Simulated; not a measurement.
# SiTe2 (P-3m1): notebook

The runs below take SiTe2 through single point, equation of state, with LDA.

All numbers are computed with an electronic-structure code; they aren't measurements. Logs are shortened: lines on timing, memory, paths and dates and some standing lists are left out, and cuts for length are marked.

## 1. The structure

The structure is trigonal, space group P-3m1 (No. 164). Conventional cell: a = 3.800 Å, b = 3.800 Å, c = 7.079 Å, α = 90.00°, β = 90.00°, γ = 120.00°. Te (site symmetry 3m) is surrounded by 3 Si at 2.72 Å. Around Si (site symmetry -3m) lie 6 Te at 2.72 Å.

The cell comes from a database or a generator and needn't be the stable form of this composition.

## 2. Single point, LDA, 27.75 Å³/atom (volume scaled by 0.94)

input.yaml

```yaml
crystal:
  lattice:
    - [3.7228879833, 0.0, 0.0]
    - [-1.8614439916, 3.2241155689, 0.0]
    - [0.0, 0.0, 6.9345746998]
  atoms:
    - { symbol: Te, position: [0.6666666667, 0.3333333333, 0.2265916] }
    - { symbol: Te, position: [0.3333333333, 0.6666666667, 0.7734084] }
    - { symbol: Si, position: [0.0, 0.0, 0.0] }
kpoints:
  mp_grid: { grid: [8, 8, 4] }
scf:
  occupations: { method: fermi_dirac, width: 0.05 }
hamiltonian:
  xc: lda
  pseudopotentials: { kind: all_electron, lapw: { basis_error: 0.002 } }
output:
  forces: true
  stress: true
  eigenvalues: true
```

Potentials or basis: all-electron LAPW, scalar-relativistic.

The run is started by

```bash
dft run input.yaml --threads 2 --pin off --max-ram 6144MiB --backend cpu --events-out ev --progress --plain --runs-dir out
```

Output:

```text
Warning: RAYON_NUM_THREADS=2 ignored (pool sized by the plan → 2); use --threads N
LAPW: plane waves up to 7.165 Å⁻¹, error target 2.0e-3 eV per atom; small_component_spin mean_spin; Si in spheres of 1.179 Å, 12 of its electrons in bands, Dirac shells []; Te in spheres of 1.483 Å, 24 of its electrons in bands, Dirac shells [] (how accurate: hamiltonian.pseudopotentials.lapw.basis_error, Limitations)
Engine: dft, x86_64-unknown-linux-gnu
Pseudopotentials: kind: all_electron
Pseudopotential: Te, LAPW, valence charge 24, lapw/all_electron/scalar/gaussian/Te, Koelling and Harmon's equation, gaussian nucleus
Pseudopotential: Si, LAPW, valence charge 12, lapw/all_electron/scalar/gaussian/Si, Koelling and Harmon's equation, gaussian nucleus
Functional definition: SPW92
  exchange = slater_x
  correlation = pw_c
Crystal: 3 atoms, lattice volume = 83.236 Å³
Basis set: ecut = 195.5729670128126 eV, 513 PW (Γ), exchange–correlation at level 2
Bands: 36, of which v1, the nominal top of the filled ones, is band 30 counted from 1 (29 counted from 0)
Symmetry: 12 space group operations
Space group: P-3m1 (ITA 164), of the structure as read, at distance tolerance 4.4e-5 Å
k-points: 35 of 256
Non-local potential: Te, projectors of the file, none
Non-local potential: Si, projectors of the file, none
Initial density: superposition of atomic densities (chi_scale 0.1, normalization cell, long waves kept (reshape's long-wave potential 0.09 eV rms))
Initial wavefunctions: plane waves of lowest kinetic energy (no species holds an atomic orbital)
Functional: x = slater, c = lda
iter 1 solved again at ethr=8.34e-4 eV; its pass at ethr=1.00e-1 eV (dr2=5.01e-1 eV) is discarded
SCF iter   1: F=—  HF=-377328.767461 eV  |F-HF|=—  |Δ(HF+E_count)|=         —  Δρ=1.76e-2  dr2=5.02e-1  ethr=8.34e-4  ⟨swp⟩=2.2  Hψ=8412  notcnv=0
preconditioner: auto → LDOS  [metal: Δε(μ)=0.043 eV  Ē_g=9.729 eV  σ=0.050 eV  W_gap=0.21  n_scr=22 (ndim 8)  ℏωp=16.3 eV  f_vac=0.130  D(μ)=1.28/eV (n_scr^D=2)  β→1.0]
SCF iter   2: F=—  HF=-377328.741405 eV  |F-HF|=—  |Δ(HF+E_count)|=   2.61e-2  Δρ=9.13e-3  dr2=4.13e-1  ethr=8.34e-4  ⟨swp⟩=3.1  Hψ=4255  notcnv=0
iter 3 solved again at ethr=5.17e-5 eV; its pass at ethr=6.89e-4 eV (dr2=3.10e-2 eV) is discarded
SCF iter   3: F=—  HF=-377328.654976 eV  |F-HF|=—  |Δ(HF+E_count)|=   8.64e-2  Δρ=2.91e-3  dr2=3.08e-2  ethr=5.17e-5  ⟨swp⟩=2.0  Hψ=6664  notcnv=0
SCF iter   4: F=—  HF=-377328.645686 eV  |F-HF|=—  |Δ(HF+E_count)|=         —  Δρ=4.84e-4  dr2=4.68e-4  ethr=5.14e-5  ⟨swp⟩=2.1  Hψ=3816  notcnv=0
the basis was enlarged: its passes take 61.6 KiB over the memory plan, 2 of 2 planned eigensolver slots
SCF iter   5: F=—  HF=-377328.645603 eV  |F-HF|=—  |Δ(HF+E_count)|=   8.31e-5  Δρ=1.24e-4  dr2=1.28e-5  ethr=7.79e-7  ⟨swp⟩=2.4  Hψ=3700  notcnv=0
SCF iter   6: F=—  HF=-377328.645602 eV  |F-HF|=—  |Δ(HF+E_count)|=   8.32e-7  Δρ=2.08e-5  dr2=2.71e-7  ethr=2.13e-8  ⟨swp⟩=2.0  Hψ=3685  notcnv=0
SCF iter   7: F=-377328.645602 eV  HF=-377328.645602 eV  |F-HF|=2.74e-9  |Δ(HF+E_count)|=   3.24e-7  Δρ=5.75e-6  dr2=2.06e-8  ethr=4.51e-10  ⟨swp⟩=2.2  Hψ=3695  notcnv=0
SCF 1 converged in 7 iterations: F = -377328.645602 eV  dr2 = 2.06e-8
SCF converged after 7 iterations
Free energy (F): -377328.645602 eV
Harris-Foulkes:  -377328.645602 eV  (|F-HF|=2.74e-9)
Internal energy: -377328.635140 eV  (E = F + TS)
E sigma→0 (E₀):  -377328.640371 eV
Entropy (-TS):   -0.010462 eV (-3.487 meV/atom)
Fermi energy:    10.277674 eV
--- Per-component energies (eV) ---
  E_band       = -2956.675432
  E_kinetic    = 397967.229760
  E_xc         = -9814.597887
  E_electrostatic = -765481.267014  (all electrons and nuclei)
  E_smearing   = -0.010462  (= −TS)
  E_closure    = 0.000000  (closes the sum)
  E_atoms      = -377315.186014  (free atoms, spherical and without spin; not in F)
  Σ components = -377328.645602   (vs F -377328.645602, Δ=0.00e0)
  Basis errors (estimates in eV, not in F): energy 7.9e-4 per atom: plane waves 7.4e-4 (4.2e-4 summed), levels above the bands 8.9e-60, relativity 4.1e-9, radial functions 5.5e-5, core shells 8.2e-10; eigenvalues (radial functions only) 2.7e-6; not estimated: angular momenta, meshes, grids; target (lapw.basis_error) 2.0e-3; muffin-tin radii Si 1.179 Å, Te 1.483 Å
--- Forces (eV/Å), atoms counted from 1 ---
  atom   1  Te     0.00000000    -0.00000000     0.52095255
  atom   2  Te    -0.00000000     0.00000000    -0.52095255
  atom   3  Si    -0.00000000     0.00000000     0.00000000
  max |Σ_I F_I| component: 4.63e-18 eV/Å
--- Stress (GPa, compression-positive) ---
        0.322591      -0.000000      -0.000000
        0.000000       0.322591       0.000000
       -0.000000       0.000000       2.191172
  P = ⅓ Tr σ = 0.9455 GPa (9.455 kbar)
--- Band table (eV; the first three rows and the last of 35) ---
  k-point 0: bands = ["-148.4552", "-148.4552", "-123.6391", "-98.6916", "-98.6916", "-98.6916", "-98.6916", "-98.6427", "-98.6426", "-80.4999", "-80.4999", "-80.4972", "-26.3097", "-26.3097", "-26.3091", "-26.3091", "-26.2674", "-26.2674", "-26.2637", "-26.2637", "-26.2538", "-26.2517", "-3.6675", "-1.5263", "3.6790", "9.2926", "9.6161", "9.6161", "10.1836", "10.1836", "11.4223", "13.5149", "13.7288", "13.7288", "15.0458", "16.9854"]
  k-point 1: bands = ["-148.4552", "-148.4552", "-123.6391", "-98.6916", "-98.6916", "-98.6916", "-98.6916", "-98.6427", "-98.6426", "-80.4999", "-80.4999", "-80.4972", "-26.3097", "-26.3097", "-26.3091", "-26.3091", "-26.2673", "-26.2673", "-26.2638", "-26.2638", "-26.2537", "-26.2519", "-3.6342", "-1.6285", "4.0378", "8.3379", "9.6064", "9.6064", "10.2120", "10.2120", "11.9178", "13.4280", "13.6538", "13.6538", "15.9408", "16.9140"]
  k-point 2: bands = ["-148.4552", "-148.4552", "-123.6391", "-98.6916", "-98.6916", "-98.6916", "-98.6916", "-98.6427", "-98.6426", "-80.4999", "-80.4999", "-80.4972", "-26.3098", "-26.3098", "-26.3091", "-26.3091", "-26.2672", "-26.2672", "-26.2639", "-26.2639", "-26.2534", "-26.2522", "-3.5986", "-1.7292", "4.4939", "7.5055", "9.5975", "9.5975", "10.2400", "10.2400", "12.1871", "13.3679", "13.5808", "13.5808", "16.8480", "16.8480"]
  k-point 34: bands = ["-148.4552", "-148.4552", "-123.6391", "-98.6917", "-98.6917", "-98.6917", "-98.6917", "-98.6427", "-98.6427", "-80.4999", "-80.4999", "-80.4972", "-26.3060", "-26.3051", "-26.3016", "-26.3013", "-26.2714", "-26.2691", "-26.2685", "-26.2655", "-26.2462", "-26.2459", "-0.7563", "-0.5568", "1.9807", "5.0494", "5.4520", "6.2175", "8.9875", "9.2473", "11.3606", "13.5803", "13.6225", "14.8176", "15.8892", "17.9459"]
```

Run time: 7.5 s. Hardware: 2 threads of AMD EPYC 7R43 (Zen 3), shared host; peak memory 0.38 GiB.

What came out:

| Property | Result |
| --- | --- |
| Free energy | -377328.6456 eV |
| Pressure | 0.9 GPa |
| Largest force | 0.521 eV/Å |
| Band gap on the k mesh | none (metal or under the smearing width) |

## 3. Single point, LDA, 28.34 Å³/atom (volume scaled by 0.96)

Edit input.yaml of step 2 so:

```diff
@@ -2,5 +2,5 @@
   lattice:
-    - [3.7228879833, 0.0, 0.0]
-    - [-1.8614439916, 3.2241155689, 0.0]
-    - [0.0, 0.0, 6.9345746998]
+    - [3.7491063681, 0.0, 0.0]
+    - [-1.874553184, 3.2468213562, 0.0]
+    - [0.0, 0.0, 6.983411342]
   atoms:
```

Potentials or basis: all-electron LAPW, scalar-relativistic.

The run is started by

```bash
dft run input.yaml --threads 2 --pin off --max-ram 6144MiB --backend cpu --events-out ev --progress --plain --runs-dir out
```

Run time: 5.3 s. Hardware: 2 threads of AMD EPYC 7R43 (Zen 3), shared host; peak memory 0.38 GiB.

Results (log left out):

```
Free energy            : -377328.6487 eV
Pressure               : -0.4 GPa
Largest force          : 0.333 eV/Å
Band gap on the k mesh : none (metal or under the smearing width)
```

## 4. Single point, LDA, 28.93 Å³/atom (volume scaled by 0.98)

Edit input.yaml of step 3 so:

```diff
@@ -2,5 +2,5 @@
   lattice:
-    - [3.7491063681, 0.0, 0.0]
-    - [-1.874553184, 3.2468213562, 0.0]
-    - [0.0, 0.0, 6.983411342]
+    - [3.7749630912, 0.0, 0.0]
+    - [-1.8874815455, 3.2692139353, 0.0]
+    - [0.0, 0.0, 7.0315743215]
   atoms:
```

The run is started by

```bash
dft run input.yaml --threads 2 --pin off --max-ram 6144MiB --backend cpu --events-out ev --progress --plain --runs-dir out
```

Wall time 5.4 s (2 threads of AMD EPYC 7R43 (Zen 3), shared host); peak memory 0.38 GiB.

It converged, with:

```yaml
Free_energy: -377328.6382 eV
Pressure: -1.5 GPa
Largest_force: 0.160 eV/Å
Band_gap_on_the_k_mesh: none (metal or under the smearing width)
```

## 5. Single point, LDA, 29.52 Å³/atom

Edit input.yaml of step 4 so:

```diff
@@ -2,5 +2,5 @@
   lattice:
-    - [3.7749630912, 0.0, 0.0]
-    - [-1.8874815455, 3.2692139353, 0.0]
-    - [0.0, 0.0, 7.0315743215]
+    - [3.8004703723, 0.0, 0.0]
+    - [-1.9002351861, 3.2913038887, 0.0]
+    - [0.0, 0.0, 7.0790864]
   atoms:
```

The run is started by

```bash
dft run input.yaml --threads 2 --pin off --max-ram 6144MiB --backend cpu --events-out ev --progress --plain --runs-dir out
```

Wall time 5.3 s (2 threads of AMD EPYC 7R43 (Zen 3), shared host); peak memory 0.38 GiB.

The run converged. Its results:

```yaml
Free_energy: -377328.6156 eV
Pressure: -2.5 GPa
Band_gap_on_the_k_mesh: none (metal or under the smearing width)
```

## 6. Single point, LDA, 30.11 Å³/atom (volume scaled by 1.02)

Edit input.yaml of step 5 so:

```diff
@@ -2,5 +2,5 @@
   lattice:
-    - [3.8004703723, 0.0, 0.0]
-    - [-1.9002351861, 3.2913038887, 0.0]
-    - [0.0, 0.0, 7.0790864]
+    - [3.8256397838, 0.0, 0.0]
+    - [-1.9128198918, 3.3131012384, 0.0]
+    - [0.0, 0.0, 7.1259691332]
   atoms:
```

Potentials or basis: all-electron LAPW, scalar-relativistic.

The run is started by

```bash
dft run input.yaml --threads 2 --pin off --max-ram 6144MiB --backend cpu --events-out ev --progress --plain --runs-dir out
```

Run time: 5.2 s. Hardware: 2 threads of AMD EPYC 7R43 (Zen 3), shared host; peak memory 0.39 GiB.

It converged, with:

| Property | Result |
| --- | --- |
| Free energy | -377328.5823 eV |
| Pressure | -3.4 GPa |
| Largest force | 0.147 eV/Å |
| Band gap on the k mesh | none (metal or under the smearing width) |

## 7. Single point, LDA, 30.70 Å³/atom (volume scaled by 1.04)

Edit input.yaml of step 6 so:

```diff
@@ -2,5 +2,5 @@
   lattice:
-    - [3.8256397838, 0.0, 0.0]
-    - [-1.9128198918, 3.3131012384, 0.0]
-    - [0.0, 0.0, 7.1259691332]
+    - [3.8504822966, 0.0, 0.0]
+    - [-1.9252411483, 3.3346154857, 0.0]
+    - [0.0, 0.0, 7.1722429566]
   atoms:
```

The run is started by

```bash
dft run input.yaml --threads 2 --pin off --max-ram 6144MiB --backend cpu --events-out ev --progress --plain --runs-dir out
```

Wall time 5.1 s (2 threads of AMD EPYC 7R43 (Zen 3), shared host); peak memory 0.37 GiB.

Results (log left out):

```
Free energy            : -377328.5397 eV
Pressure               : -4.3 GPa
Largest force          : 0.283 eV/Å
Band gap on the k mesh : none (metal or under the smearing width)
```

## 8. Single point, LDA, 31.29 Å³/atom (volume scaled by 1.06)

Edit input.yaml of step 7 so:

```diff
@@ -2,5 +2,5 @@
   lattice:
-    - [3.8504822966, 0.0, 0.0]
-    - [-1.9252411483, 3.3346154857, 0.0]
-    - [0.0, 0.0, 7.1722429566]
+    - [3.8750083228, 0.0, 0.0]
+    - [-1.9375041614, 3.3558556474, 0.0]
+    - [0.0, 0.0, 7.2179272645]
   atoms:
```

The run is started by

```bash
dft run input.yaml --threads 2 --pin off --max-ram 6144MiB --backend cpu --events-out ev --progress --plain --runs-dir out
```

Wall time 5.8 s (2 threads of AMD EPYC 7R43 (Zen 3), shared host); peak memory 0.37 GiB.

The run converged. Its results:

- Free energy: -377328.4885 eV
- Pressure: -5.0 GPa
- Largest force: 0.408 eV/Å
- Band gap on the k mesh: none (metal or under the smearing width)

## 9. Equation of state, LDA

Potentials or basis: all-electron LAPW, scalar-relativistic.

No new run: the results of the series are fitted here.

Results:

| Property | Result |
| --- | --- |
| Equilibrium volume | 28.16 Å³/atom |
| Bulk modulus at fixed shape and positions | 61 GPa |
| Pressure derivative of the bulk modulus | 4.7 |

Energy against volume, from the lowest point:
```tsv
volume (Å³/atom)	energy (meV/atom)
27.745	1.02
28.336	0.00
28.926	3.50
29.516	11.01
30.107	22.10
30.697	36.33
31.287	53.39
```

Caveat: the cell was scaled at fixed shape and fractional positions, which overstates the stiffness of a crystal with free parameters, most of all of layers and chains. The run has no spin-orbit coupling, so splittings on Te are missing.
